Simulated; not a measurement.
Level of theory: DFT PBE, scalar-relativistic, plane waves, PAW.

Plane waves to 420 eV, a k mesh through Γ of 12×12×12 on the computed 2-atom cell and Gaussian smearing (0.10 eV); no spin polarisation.

Structure with the computed forces (eV/Å) in the last three columns:

```xyz
2
Lattice="0.0000 2.7293 3.0442 2.8720 0.0362 3.0105 2.8720 2.6931 0.0337" Properties=species:S:1:pos:R:3:forces:R:3 pbc="T T T" pressure_GPa=-7.38
H     0.0000    0.1911   -0.1439    0.0000    1.7650   -0.2190
Br    2.8720    2.5382    3.1881    0.0000   -1.7650    0.2190
```

Stress tensor (GPa, compression positive):

```
 -3.52   0.00   0.00
  0.00 -14.31  -2.73
  0.00  -2.73  -4.29
```

Time and hardware: the PBE single point behind this (2 atoms in its input) took 12 s on one thread (processor not recorded). The program was a development build.
